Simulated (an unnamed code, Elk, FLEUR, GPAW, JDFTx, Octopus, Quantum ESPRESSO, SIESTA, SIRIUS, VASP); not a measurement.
## One calculation of CdSe, 10 ways

```
Cd Se
1.0
     0.00000    3.07027    3.07027
     3.07027    0.00000    3.07027
     3.07027    3.07027    0.00000
Cd Se
1 1
Direct
  0.00000 0.00000 0.00000
  0.25000 0.25000 0.25000
```

The cell is a database's computed one, not the measured one.

Alike in all runs: task single point; functional PBEsol; k mesh 8 × 8 × 8; occupations fermi-dirac, width 0.05 eV; no spin polarisation; no spin-orbit coupling. Pressure is positive in compression and, in plane waves, holds the error of the finite cutoff.

```csv
program and potentials,plane-wave cutoff (eV),notes,band gap (eV),pressure (GPa)
"FLEUR, all-electron, FLAPW",-,-,0.43,-
"VASP, PBE PAW files Cd, Se, 520 eV",520,potentials made for PBE; 9 valence electrons an atom on average,0.43,-1.11
"JDFTx, PseudoDojo-SR-PBEsol-0.4.1-standard with smoothed tails",1388,18 valence electrons an atom on average,0.43,-1.41
"Elk, all-electron APW+lo, large basis",-,-,0.42,-
"unnamed code, all-electron LAPW, scalar-relativistic",-,-,0.43,-1.39
"GPAW, PAW data sets generated for this functional",600,9 valence electrons an atom on average,0.42,-1.59
"SIRIUS, PseudoDojo 0.4.1 PBEsol standard (scalar relativistic)",1388,18 valence electrons an atom on average,0.43,-1.41
"Octopus, pseudodojo_pbesol (PseudoDojo 0.4, PBEsol)",-,18 valence electrons an atom on average,0.42,-
"SIESTA, files PseudoDojo sr-pbesol-0.4.1-standard, DZP (energy shift 0.003 Ry; two zetas on semicore shells)",-,atomic basis; 18 valence electrons an atom on average,0.67,-1.20
"Quantum ESPRESSO, GBRV 1.5 PBEsol",612,9 valence electrons an atom on average,0.40,-1.21
```

The band gap spans 0.40 (Quantum ESPRESSO, GBRV 1.5 PBEsol) to 0.67 eV (SIESTA, files PseudoDojo sr-pbesol-0.4.1-standard, DZP (energy shift 0.003 Ry; two zetas on semicore shells)), with all-electron results at 0.42 to 0.43. The pressure spans -1.59 (GPAW, PAW data sets generated for this functional) to -1.11 GPa (VASP, PBE PAW files Cd, Se, 520 eV), with all-electron results at -1.39. Spin-orbit coupling, left out here, moves the band edges of heavy atoms. Rows in atomic bases carry the error of their basis and grid, which can be large.

Differences between rows come from potentials, basis sets and numerical settings, since the functional is the same but for its coding. Runs on potential files found faulty are left out.

Nine of the ten runs agree closely on the gap, including the all-electron ones; only SIESTA, at 0.67 eV, stands apart. JDFTx, SIRIUS and Octopus use the same pseudopotential family and give 0.42 to 0.43 eV, so the potential is not the likely source. More probably, the compact orbitals describe the diffuse, s-like conduction-band minimum less well than the Se p valence-band top. SIESTA's pressure nevertheless falls inside the range of the others, so a reasonable stress is no guarantee of a reasonable gap.

The shared value is far below the measured gap of CdSe. This is the usual failing of semilocal Kohn-Sham gaps, which lack the derivative discontinuity, and is probably aggravated here by Cd d states lying too shallow and pushing the Se p valence-band top upward. Agreement between codes therefore confirms the PBEsol answer, not the physical gap.

Every reported pressure is negative, which suggests that the cell is larger than PBEsol prefers. Relaxation would then shorten the Cd–Se bonds and probably widen the gap slightly.

Cost of the runs:

|  | FLEUR | VASP | JDFTx | Elk | unnamed code | GPAW | SIRIUS | Octopus | SIESTA | Quantum ESPRESSO |
| --- | --- | --- | --- | --- | --- | --- | --- | --- | --- | --- |
| wall time | - | - | - | - | 19 s | - | - | - | - | - |
| run on | 1 thread | 1 core | 1 thread | 4 threads | 1 thread | 1 thread | 1 thread | 1 thread | 1 thread | 2 cores (one MPI rank each) |
| processor | Arm Neoverse V2 | AMD EPYC 9R45 (Zen 5) | Intel Xeon Platinum 8375C (Ice Lake) | Arm Neoverse V2 | Arm Neoverse V1 | Arm Neoverse V1 | Arm Neoverse V1 | Intel Xeon Platinum 8375C (Ice Lake) | Intel Xeon 6975P-C (Granite Rapids) | Arm Neoverse V2 |
| launch command | `inpgen -f crystal.txt -profile fastHighL; fleur_MPI` | `mpirun -np 1 vasp_std > vasp.out` | `jdftx -c 1 -i CdSe.in -o CdSe.out` | `OMP_NUM_THREADS=4 elk` | `dft run input.yaml --threads 1 --pin off --max-ram 3072MiB --backend cpu --events-out ev --progress --plain --runs-dir out` | `gpaw-setup -f PBEsol Cd Se; OMP_NUM_THREADS=1 python run.py` | several commands | `OMP_NUM_THREADS=1 octopus > out.log` | `siesta < CdSe.fdf > CdSe.out 2>&1` | several commands |

Each time is that of a single run on a host shared with other jobs, which can slow it. A time includes anything else that the run computed. The unnamed code was a development build. The version of Quantum ESPRESSO was 7.5.
